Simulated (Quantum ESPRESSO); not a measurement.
Crystal: CuO.

```
Cu O
1.0
     2.87950    0.00000    0.00000
     0.03907    2.87928    0.00000
     0.01750    0.01724    5.17634
Cu O
2 2
Direct
  0.00000 0.50000 0.00000
  0.50000 0.00000 0.50000
  0.99842 0.00167 0.74989
  0.00158 0.99833 0.25011
```

The cell comes from a database or a generator and needn't be the stable form of this composition.

- Program: Quantum ESPRESSO 7.5
- Task: single point
- Functional: PBE
- Potentials or basis: SSSP 1.3 efficiency PBE
- Cutoff: 748 eV
- Density cutoff: 5987 eV
- k mesh: 9 × 9 × 5
- Occupations: fermi-dirac, width 0.05 eV
- Spin: no spin polarisation

On this cell: pressure 5.6 GPa; largest force 0.012 eV/Å; band gap on the k mesh none (metal or under the smearing width).

The same run follows on a disturbed copy (atoms moved at random, drawn with an rms of 0.05 Å):

```
CELL_PARAMETERS angstrom
2.87950 0.00000 0.00000
0.03907 2.87928 0.00000
0.01750 0.01724 5.17634
ATOMIC_POSITIONS crystal
Cu 0.98699 0.50655 0.99987
Cu 0.48639 0.00099 0.50254
O 0.99593 0.99062 0.74703
O 0.00004 0.99172 0.25001
```

Question: What does the disturbed cell give?

Answer: The energy (extrapolated to zero smearing) moves by +8.0 meV/atom; pressure 5.9 GPa; largest force 0.689 eV/Å; band gap on the k mesh none (metal or under the smearing width).

Forces in eV/Å, atoms in the order of the input:
```
Cu   0.118 -0.679 -0.012
Cu   0.545 -0.109 -0.330
O   -0.343  0.413  0.295
O   -0.320  0.375  0.047
```

Stress tensor (GPa, compression positive):
```
 6.70  0.09 -0.10
 0.09  6.08 -0.24
-0.10 -0.24  5.04
```

Caveats: the run has no spin polarisation; semilocal functionals often make such compounds metallic where correlation or magnetic order opens a gap, which also shifts bond lengths.

Run times: of two timed runs behind this (PBE single point; inputs of 4 atoms), the shorter needed 5.4 min of wall time and the longer 5.7 min, on 2 threads of Arm Neoverse V1. Launch command: `OMP_NUM_THREADS=2 pw.x -in pw.in > pw.out`. The hosts were shared with other jobs, which can slow a run.
